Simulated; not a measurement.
Computed with DFT PBE, scalar-relativistic, plane waves, PAW. Settings: cutoff 420 eV, Γ-centred meshes spaced at most about 0.3 Å⁻¹, and about 0.25 Å⁻¹ or finer for metals (2π included), Gaussian smearing. No spin polarisation.

These are static total energies at zero pressure.

Compare these two cells of PtS2, each relaxed at this level.

A.

```xyz
6
Lattice="3.5107 0.0000 0.0000 -1.7554 3.0404 0.0000 0.0000 0.0000 11.0786" Properties=species:S:1:pos:R:3 pbc="T T T"
Pt    0.0000    2.0269    2.7697
Pt    1.7554    1.0135    8.3090
S     0.0000    2.0269    6.9294
S     1.7554    1.0135    1.3901
S     0.0000    2.0269    9.6886
S     1.7554    1.0135    4.1492
```

B.

```xyz
6
Lattice="3.7373 0.0000 0.0000 0.0000 3.7373 0.0000 0.0000 0.0000 9.7008" Properties=species:S:1:pos:R:3 pbc="T T T"
Pt    1.8686    0.0000    0.0000
Pt    0.0000    1.8686    4.8504
S     1.8686    1.8686    8.2861
S     1.8686    1.8686    6.2651
S     1.8686    1.8686    1.4147
S     1.8686    1.8686    3.4357
```

Problem. Which form is favoured at zero pressure, and by what margin per atom?

Solution. B is lower, by 159 meV/atom. A has the 2H molybdenite type, space group P6_3/mmc (No. 194), 19.7 Å³/atom and no gap on its mesh; B has space group P4_2/mmc (No. 131), 22.6 Å³/atom and no gap. Counting S atoms around Pt (those within 1.25 times the shortest such distance or 1.15 times the sum of covalent radii), A has Pt 6 and B has Pt 4. B holds S–S pairs (shortest 2.02 Å); in A the shortest S–S distance is 2.76 Å. Even the lower one lies +0.04 eV/atom against the reference forms of the elements (uncorrected), so neither is stable at this level. Both come from invented guesses. The lowest form computed isn't among them: it has the cadmium iodide type, space group P-3m1 (No. 164), 24.0 Å³/atom, is reached from a cell as deposited in COD and lies 0.41 eV/atom below the best shown.

Weakly bound directions are ill-defined at this level, which has no dispersion term (P6_3/mmc), and this can change margins and order among such cells. These runs have no spin–orbit coupling, which can matter for Pt. Cells relaxed within their symmetry can be saddle points. Some structure types and database cells were kept out of the candidates from the start, so a known form may be missing.
